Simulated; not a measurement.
The system is Zn.

```
Zn
1.0
     0.00000    1.96478    1.96478
     1.96478    0.00000    1.96478
     1.96478    1.96478    0.00000
Zn
1
Direct
  0.00000 0.00000 0.00000
```

This isn't the form of Zn at room conditions, which is hcp.

Base run:

```yaml
Program: an electronic-structure code
Functional: PBEsol
Potentials_or_basis: all-electron LAPW, scalar-relativistic
Cutoff: 240 eV
Density_cutoff: 959 eV
Basis_error_allowed: 0.001 eV/atom
k_mesh: 12 × 12 × 12
Occupations: fermi-dirac, width 0.05 eV
Spin: no spin polarisation
```

Its results: pressure -5.2 GPa.

After a change of settings the same cell gave: pressure -8.5 GPa. Which change was it?
A. functional from PBEsol to r2SCAN
B. potentials or basis from all-electron LAPW, scalar-relativistic to all-electron PAW datasets made for the crystal
C. functional from PBEsol to LDA
D. occupations from fermi-dirac, width 0.05 eV to gaussian, width 0.1 eV

C.

LDA binds more tightly than PBEsol, so the same cell stands under less pressure.

Not every run made on this cell is shown here.

Run times: 8 timed runs behind this took 3.6 to 8 s of wall time each (median 4.6 s), on one thread of various Arm Neoverse and Intel Xeon processors. The hosts were shared with other jobs. The program was a development build.
